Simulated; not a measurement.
# BaAs2Rh2 (I4/mmm): a series of runs, part 2 of 3

## (3) Relaxation of cell and atoms, PBE+D4

The input, input.yaml:

```yaml
crystal:
  lattice:
    - [-2.0306114045, 2.0306114045, 6.530150366]
    - [2.0306114045, -2.0306114045, 6.530150366]
    - [2.0306114045, 2.0306114045, -6.530150366]
  atoms:
    - { symbol: Ba, position: [0.0, 0.0, 0.0] }
    - { symbol: Rh, position: [0.25, 0.75, 0.5] }
    - { symbol: Rh, position: [0.75, 0.25, 0.5] }
    - { symbol: As, position: [0.64524083, 0.64524083, 0.0] }
    - { symbol: As, position: [0.35475917, 0.35475917, 0.0] }
hamiltonian:
  xc: pbe
  pseudopotentials: { kind: paw }
  dispersion: d4
kpoints:
  mp_grid: { grid: [9, 9, 9] }
scf:
  occupations: { method: fermi_dirac, width: 0.05 }
output:
  forces: true
  stress: true
relax:
  f_tol: 0.01
  max_steps: 40
  cell: { stress_tol: 0.05 }
```

Potentials or basis: built-in PAW.

Started as:

```sh
$ dft run input.yaml --threads 2 --pin off --max-ram 5632MiB --backend cpu --events-out ev --progress --plain --runs-dir out
```

Wall time 15 s (2 threads of AMD EPYC 9R45 (Zen 5), shared host); peak memory 0.68 GiB.

The run converged. Its results:

- Free energy: -28474.1514 eV
- Relaxed volume: 20.80 Å³/atom
- Relaxed cell: a = 7.004 Å, b = 7.004 Å, c = 7.004 Å, α = 146.55°, β = 146.55°, γ = 48.03°
- Space group after relaxing (to 0.05 Å): I4/mmm (No. 139)
- Energy gained by relaxing: 8.0 meV/atom
- Ionic steps: 5
- Pressure after relaxing: 0.0 GPa

The path:
```
step  energy change (eV)  largest force (eV/Å)  volume (Å³)
   1              0.0000                0.3395       107.71
   2             -0.0248                0.2729       101.88
   3             -0.0409                0.0019       104.18
   4             -0.0411                0.0014       103.99
   5             -0.0402                0.0012       103.99
```

Final structure:
```
Ba Rh As
1.0
    -2.01573    2.01573    6.39811
     2.01573   -2.01573    6.39811
     2.01573    2.01573   -6.39811
Ba Rh As
1 2 2
Direct
  0.00000 0.00000 0.00000
  0.25000 0.75000 0.50000
  0.75000 0.25000 0.50000
  0.64119 0.64119 0.00000
  0.35881 0.35881 0.00000
```

Caveat: the plane-wave basis is chosen anew once the cell has moved, so the energies of steps on either side of that aren't comparable.

## (4) Relaxation of cell and atoms, PBEsol+D3(BJ)

Edit input.yaml of step 3 so:

```diff
@@ -12,5 +12,5 @@
 hamiltonian:
-  xc: pbe
+  xc: pbesol
   pseudopotentials: { kind: paw }
-  dispersion: d4
+  dispersion: d3bj
 kpoints:
@@ -22,2 +22,6 @@
   stress: true
+  write_density: true
+  write_potential: true
+  elf: true
+  volumetric_format: npy
 relax:
```

Potentials or basis: built-in PAW.

Started as:

```sh
$ dft run input.yaml --threads 2 --pin off --max-ram 5632MiB --backend cpu --events-out ev --progress --plain --runs-dir out
```

Standard output:

```text
Warning: RAYON_NUM_THREADS=2 ignored (pool sized by the plan → 2); use --threads N
basis.fft_grid_basis auto: the FFT boxes are laid along the combinations [[1, -1, 0], [0, 1, 0], [1, 0, 1]] of the cell's own vectors, 5.743, 7.134 and 4.061 Å long. The dense box has 40×48×30 points. Along the cell's own vectors, as sized, it would have 48×48×48, 1.92 times as many. Of the 16 symmetry operations that the crystal satisfies within crystal.symmetry.tolerance (time reversal apart; of a slab, those that keep its plane) the dense box along the cell's own vectors carries 16, and the one as laid loses 14 of those. basis.fft_grid_basis: typed keeps the cell's own vectors: state it where this run's energies or levels are differenced outside the engine with another run's, or held beside a run that keeps those vectors. Those combinations have planes normal to reciprocal vector 3, as the cell's own vectors have. Each planar average written beside output.write_density, output.write_potential has a row for each plane of the box: 30. The volumetric files lie along those combinations, not along the cell's own vectors: a cube or XSF file states them, and fields.json those of NumPy files.
Engine: dft, x86_64-unknown-linux-gnu
Pseudopotentials: kind: paw
Pseudopotential: Ba, paw, valence charge 10, recommended cutoff 420 eV (normal), Ba.paw
Pseudopotential: Rh, paw, valence charge 17, recommended cutoff 420 eV (normal), Rh.paw
Pseudopotential: As, paw, valence charge 15, recommended cutoff 420 eV (normal), As.paw
Functional definition: PBEsol
  exchange = pbesol_x
[... 138 lines left out ...]
  k-point 2: bands = ["-63.7417", "-63.7154", "-31.8680", "-31.7484", "-31.7304", "-31.6253", "-31.6089", "-31.5925", "-20.9014", "-20.8998", "-20.8989", "-20.8972", "-20.8967", "-20.8963", "-20.8929", "-20.8920", "-20.8828", "-20.8791", "-12.6584", "1.4463", "1.8118", "1.9343", "3.3609", "3.7893", "9.0233", "9.7987", "10.3674", "10.3833", "10.4578", "10.8980", "11.6636", "12.4349", "12.5503", "13.1697", "13.1980", "13.3955", "15.2278", "15.4320", "15.5903", "17.0055", "18.3540", "18.4751", "19.0201", "20.0760", "20.2924"]
  k-point 74: bands = ["-63.7497", "-63.7076", "-31.8483", "-31.8477", "-31.6357", "-31.6263", "-31.6257", "-31.5833", "-20.9024", "-20.8978", "-20.8973", "-20.8969", "-20.8962", "-20.8959", "-20.8929", "-20.8920", "-20.8826", "-20.8800", "-12.7062", "1.1865", "2.0015", "2.2611", "3.3382", "3.5565", "8.9820", "9.5420", "9.7158", "9.9863", "10.2597", "11.5438", "11.6507", "12.5929", "13.5963", "13.7853", "14.2337", "14.3907", "14.5344", "15.3851", "16.2127", "16.8762", "17.2797", "19.3581", "19.4213", "19.4668", "19.4770"]
--- Relaxed structure (5 steps of the walk, 5 accepted, 1 SCFs on fresh bases) ---
  F+E_penalty+E_count = -28172.76321436 eV   max|allowed force component| = 8.520e-4 eV/Å   (the final SCF, on the basis selected at the relaxed cell)
  cell:  # Å, volume = 98.8383 Å³
    - [-1.987553845787905, 1.987553845787905, 6.255002125206803]
    - [1.987553845787905, -1.987553845787905, 6.255002125206803]
    - [1.987553845787905, 1.987553845787905, -6.255002125206803]
  atoms:
    - { symbol: Ba, position: [-3.3206040036398927e-21, -3.3206040036398e-21, 8.64718102928541e-35] }
    - { symbol: Rh, position: [0.24999999999999997, 0.75, 0.5] }
    - { symbol: Rh, position: [0.75, 0.24999999999999997, 0.5] }
    - { symbol: As, position: [0.6394204219254117, 0.6394204219254117, 6.506379258901847e-35] }
    - { symbol: As, position: [0.3605795780745881, 0.3605795780745881, 3.780246832605636e-35] }
```

It took 22 s on 2 threads of AMD EPYC 9R45 (Zen 5), shared host; peak memory 0.7 GiB.

Results:

| Item | Value |
| --- | --- |
| Free energy | -28172.7632 eV |
| Relaxed volume | 19.77 Å³/atom |
| Relaxed cell | a = 6.858 Å, b = 6.858 Å, c = 6.858 Å, α = 146.30°, β = 146.30°, γ = 48.40° |
| Space group after relaxing (to 0.05 Å) | I4/mmm (No. 139) |
| Energy gained by relaxing | 39.7 meV/atom |
| Ionic steps | 6 |
| Pressure after relaxing | 0.0 GPa |
| Band gap on the k mesh | none (metal or under the smearing width) |

Step by step:
| step | energy change (eV) | largest force (eV/Å) | volume (Å³) |
| --- | --- | --- | --- |
| 1 | 0.0000 | 0.0463 | 107.71 |
| 2 | -0.1402 | 0.4453 | 95.18 |
| 3 | -0.1984 | 0.0558 | 99.62 |
| 4 | -0.2006 | 0.0013 | 98.93 |
| 5 | -0.2006 | 0.0013 | 98.84 |
| 6 | -0.1987 | 0.0009 | 98.84 |

Final structure:
```
Ba Rh As
1.0
    -1.98755    1.98755    6.25500
     1.98755   -1.98755    6.25500
     1.98755    1.98755   -6.25500
Ba Rh As
1 2 2
Direct
  0.00000 0.00000 0.00000
  0.25000 0.75000 0.50000
  0.75000 0.25000 0.50000
  0.63942 0.63942 0.00000
  0.36058 0.36058 0.00000
```

Caveat: the plane-wave basis is chosen anew once the cell has moved, so the energies of steps on either side of that aren't comparable; pairwise dispersion overbinds metals, which lowers pressure and volume; the PAW data sets come from PBE, with cores solved anew for the run's functional, which leaves a small shift of forces and pressure. The run has no spin-orbit coupling, so splittings on Ba are missing.

## (5) Relaxation of cell and atoms, PBEsol+D4

Edit input.yaml of step 4 so:

```diff
@@ -14,3 +14,3 @@
   pseudopotentials: { kind: paw }
-  dispersion: d3bj
+  dispersion: d4
 kpoints:
```

Started as:

```sh
$ dft run input.yaml --threads 2 --pin off --max-ram 5632MiB --backend cpu --events-out ev --progress --plain --runs-dir out
```

It took 26 s on 2 threads of AMD EPYC 9R45 (Zen 5), shared host; peak memory 0.7 GiB.

Results (log left out):

* Free energy: -28171.8311 eV
* Relaxed volume: 20.13 Å³/atom
* Relaxed cell: a = 6.916 Å, b = 6.916 Å, c = 6.916 Å, α = 146.44°, β = 146.44°, γ = 48.19°
* Space group after relaxing (to 0.05 Å): I4/mmm (No. 139)
* Energy gained by relaxing: 24.5 meV/atom
* Ionic steps: 6
* Pressure after relaxing: 0.0 GPa
* Band gap on the k mesh: none (metal or under the smearing width)

Step by step:
```
step  energy change (eV)  largest force (eV/Å)  volume (Å³)
   1              0.0000                0.0499       107.71
   2             -0.0773                0.3746        97.21
   3             -0.1226                0.0327       101.21
   4             -0.1237                0.0003       100.71
   5             -0.1238                0.0007       100.67
   6             -0.1223                0.0011       100.67
```

Final structure:
```
Ba Rh As
1.0
    -1.99653    1.99653    6.31354
     1.99653   -1.99653    6.31354
     1.99653    1.99653   -6.31354
Ba Rh As
1 2 2
Direct
  0.00000 0.00000 0.00000
  0.25000 0.75000 0.50000
  0.75000 0.25000 0.50000
  0.64058 0.64058 0.00000
  0.35942 0.35942 0.00000
```

Levels at points of the mesh, in eV from the Fermi level:
```
           k point  band 35  band 36  band 37  band 38  band 39  band 40
(0.00, 0.00, 0.00)    -0.91    -0.91    -0.01     0.09     2.06     2.23
```

Caveat: the plane-wave basis is chosen anew once the cell has moved, so the energies of steps on either side of that aren't comparable; pairwise dispersion overbinds metals, which lowers pressure and volume; the PAW data sets come from PBE, with cores solved anew for the run's functional, which leaves a small shift of forces and pressure. The run has no spin-orbit coupling, so splittings on Ba are missing.

(Continued in part 3 of 3.)
